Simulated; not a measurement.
The calculation used an electronic-structure code, DFT PBEsol, scalar-relativistic, plane waves, PAW.

Settings: cutoff 420 eV, Γ-centred mesh 14×14×10 on the computed 4-atom cell, Gaussian smearing of 0.10 eV; no spin polarisation.

Structure with the computed forces (eV/Å) in the last three columns:

```xyz
4
Lattice="5.2705 -1.6868 0.0626 5.2705 1.6868 0.0626 -2.0744 0.0000 4.2245" Properties=species:S:1:pos:R:3:forces:R:3 pbc="T T T" pressure_GPa=2.21
Li    2.5842    0.0000    2.7682    0.0360    0.0000   -0.4380
Li    5.8824    0.0000    1.5814   -0.0360    0.0000    0.4380
Mg   -0.5915    0.0000    3.7344    0.2310    0.0000   -0.3920
Mg    9.0581    0.0000    0.6153   -0.2310    0.0000    0.3920
```

Stress tensor (GPa, compression positive):

```
 2.08  0.00 -0.56
 0.00  2.27  0.00
-0.56  0.00  2.27
```

Cost: the PBEsol single point behind this (4 atoms in its input) needed 19 s of wall time on one thread (processor not recorded). The program was a development build.
